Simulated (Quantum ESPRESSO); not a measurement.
Here is a Quantum ESPRESSO 7.5 calculation.

File pw.in:

```
&CONTROL
  calculation = 'scf'
  prefix = 'pwscf'
  outdir = './tmp'
  pseudo_dir = './pseudo'
  tprnfor = .true.
  tstress = .true.
  disk_io = 'low'
/
&SYSTEM
  ibrav = 0
  nat = 2
  ntyp = 2
  ecutwfc = 82
  nbnd = 15
  occupations = 'smearing'
  smearing = 'fd'
  degauss = 0.00367493
/
&ELECTRONS
  conv_thr = 4d-10
  electron_maxstep = 120
  mixing_beta = 0.5
/
ATOMIC_SPECIES
Nb    92.9064 Nb.upf
C     12.0110 C.upf
CELL_PARAMETERS angstrom
   0.0000000000    2.2345500000    2.2345500000
   2.2345500000    0.0000000000    2.2345500000
   2.2345500000    2.2345500000    0.0000000000
ATOMIC_POSITIONS angstrom
Nb     0.0000000000    0.0000000000    0.0000000000
C      2.2345500000    2.2345500000    2.2345500000
K_POINTS automatic
10 10 10 0 0 0
```

File pp_density.in:

```
&INPUTPP
  prefix = 'pwscf'
  outdir = './tmp'
  filplot = 'density.dat'
  plot_num = 0
/
&PLOT
  nfile = 1
  filepp(1) = 'density.dat'
  iflag = 3
  output_format = 6
  fileout = 'density.cube'
/
```

File pp_potential.in:

```
&INPUTPP
  prefix = 'pwscf'
  outdir = './tmp'
  filplot = 'potential.dat'
  plot_num = 11
/
&PLOT
  nfile = 1
  filepp(1) = 'potential.dat'
  iflag = 3
  output_format = 6
  fileout = 'potential.cube'
/
```

pp_elf.in

```
&INPUTPP
  prefix = 'pwscf'
  outdir = './tmp'
  filplot = 'elf.dat'
  plot_num = 8
/
&PLOT
  nfile = 1
  filepp(1) = 'elf.dat'
  iflag = 3
  output_format = 6
  fileout = 'elf.cube'
/
```

bands.in

```
&CONTROL
  calculation = 'bands'
  prefix = 'pwscf'
  outdir = './tmp'
  pseudo_dir = './pseudo'
  disk_io = 'low'
  verbosity = 'high'
/
&SYSTEM
  ibrav = 0
  nat = 2
  ntyp = 2
  ecutwfc = 82
  nbnd = 15
  occupations = 'smearing'
  smearing = 'fd'
  degauss = 0.00367493
/
&ELECTRONS
  conv_thr = 1d-08
  electron_maxstep = 120
  mixing_beta = 0.5
  diago_full_acc = .true.
/
ATOMIC_SPECIES
Nb    92.9064 Nb.upf
C     12.0110 C.upf
CELL_PARAMETERS angstrom
   0.0000000000    2.2345500000    2.2345500000
   2.2345500000    0.0000000000    2.2345500000
   2.2345500000    2.2345500000    0.0000000000
ATOMIC_POSITIONS angstrom
Nb     0.0000000000    0.0000000000    0.0000000000
C      2.2345500000    2.2345500000    2.2345500000
K_POINTS crystal
60
 0.0000000000  0.0000000000  0.0000000000 1
 0.0625000000  0.0000000000  0.0625000000 1
 0.1250000000  0.0000000000  0.1250000000 1
 0.1875000000  0.0000000000  0.1875000000 1
 0.2500000000  0.0000000000  0.2500000000 1
 0.3125000000  0.0000000000  0.3125000000 1
 0.3750000000  0.0000000000  0.3750000000 1
 0.4375000000  0.0000000000  0.4375000000 1
 0.5000000000  0.0000000000  0.5000000000 1
 0.5000000000  0.0625000000  0.5625000000 1
 0.5000000000  0.1250000000  0.6250000000 1
 0.5000000000  0.1875000000  0.6875000000 1
 0.5000000000  0.2500000000  0.7500000000 1
 0.4375000000  0.3125000000  0.7500000000 1
 0.3750000000  0.3750000000  0.7500000000 1
 0.3375000000  0.3375000000  0.6750000000 1
 0.3000000000  0.3000000000  0.6000000000 1
 0.2625000000  0.2625000000  0.5250000000 1
 0.2250000000  0.2250000000  0.4500000000 1
 0.1875000000  0.1875000000  0.3750000000 1
 0.1500000000  0.1500000000  0.3000000000 1
 0.1125000000  0.1125000000  0.2250000000 1
 0.0750000000  0.0750000000  0.1500000000 1
 0.0375000000  0.0375000000  0.0750000000 1
 0.0000000000  0.0000000000  0.0000000000 1
 0.0625000000  0.0625000000  0.0625000000 1
 0.1250000000  0.1250000000  0.1250000000 1
 0.1875000000  0.1875000000  0.1875000000 1
 0.2500000000  0.2500000000  0.2500000000 1
 0.3125000000  0.3125000000  0.3125000000 1
 0.3750000000  0.3750000000  0.3750000000 1
 0.4375000000  0.4375000000  0.4375000000 1
 0.5000000000  0.5000000000  0.5000000000 1
 0.5250000000  0.4500000000  0.5250000000 1
 0.5500000000  0.4000000000  0.5500000000 1
 0.5750000000  0.3500000000  0.5750000000 1
 0.6000000000  0.3000000000  0.6000000000 1
 0.6250000000  0.2500000000  0.6250000000 1
 0.5833333333  0.2500000000  0.6666666667 1
 0.5416666667  0.2500000000  0.7083333333 1
 0.5000000000  0.2500000000  0.7500000000 1
 0.5000000000  0.2857142857  0.7142857143 1
 0.5000000000  0.3214285714  0.6785714286 1
 0.5000000000  0.3571428571  0.6428571429 1
 0.5000000000  0.3928571429  0.6071428571 1
 0.5000000000  0.4285714286  0.5714285714 1
 0.5000000000  0.4642857143  0.5357142857 1
 0.5000000000  0.5000000000  0.5000000000 1
 0.4821428571  0.4821428571  0.5357142857 1
 0.4642857143  0.4642857143  0.5714285714 1
 0.4464285714  0.4464285714  0.6071428571 1
 0.4285714286  0.4285714286  0.6428571429 1
 0.4107142857  0.4107142857  0.6785714286 1
 0.3928571429  0.3928571429  0.7142857143 1
 0.3750000000  0.3750000000  0.7500000000 1
 0.6250000000  0.2500000000  0.6250000000 1
 0.5937500000  0.1875000000  0.5937500000 1
 0.5625000000  0.1250000000  0.5625000000 1
 0.5312500000  0.0625000000  0.5312500000 1
 0.5000000000  0.0000000000  0.5000000000 1
```

Potentials or basis: PseudoDojo 0.4.1 SR PBEsol standard.

The run is started by

```sh
$ OMP_NUM_THREADS=1 pw.x -in pw.in > pw.out
$ OMP_NUM_THREADS=1 pp.x -in pp_density.in > pp_density.out
$ OMP_NUM_THREADS=1 pp.x -in pp_potential.in > pp_potential.out
$ OMP_NUM_THREADS=1 pp.x -in pp_elf.in > pp_elf.out
$ OMP_NUM_THREADS=1 pw.x -in bands.in > bands.out
```

Question: Estimate the band gap on the k mesh.

Answer: None (metal or under the smearing width).

Question: Predict the pressure.

Answer: -3.8 GPa.

Levels at the corners of the path, in eV from the Fermi level:
```
point  band 5  band 6  band 7  band 8  band 9  band 10  band 11  band 12
    Γ  -13.36   -1.27   -1.27   -1.27   -0.12    -0.12    -0.12     0.42
    X  -12.00   -4.16   -3.79   -1.23   -1.23     2.07     3.31     3.31
    W  -11.18   -4.58   -4.34   -4.34    1.61     1.61     3.32     5.27
    K  -11.27   -5.12   -4.16   -3.43   -0.25     2.56     3.51     5.67
    Γ  -13.36   -1.27   -1.27   -1.27   -0.12    -0.12    -0.12     0.42
    L   -9.64   -7.53   -5.07   -5.07    2.21     2.21     3.64     5.83
    U  -11.27   -5.12   -4.16   -3.43   -0.25     2.56     3.51     5.67
    W  -11.18   -4.58   -4.34   -4.34    1.61     1.61     3.32     5.27
    L   -9.64   -7.53   -5.07   -5.07    2.21     2.21     3.64     5.83
    K  -11.27   -5.12   -4.16   -3.43   -0.25     2.56     3.51     5.67
    U  -11.27   -5.12   -4.16   -3.43   -0.25     2.56     3.51     5.67
    X  -12.00   -4.16   -3.79   -1.23   -1.23     2.07     3.31     3.31
```

The PBEsol band structure behind this (2 atoms in its input) took 44 s of wall time on one thread of Arm Neoverse V1. The host was shared, so the time is rough.
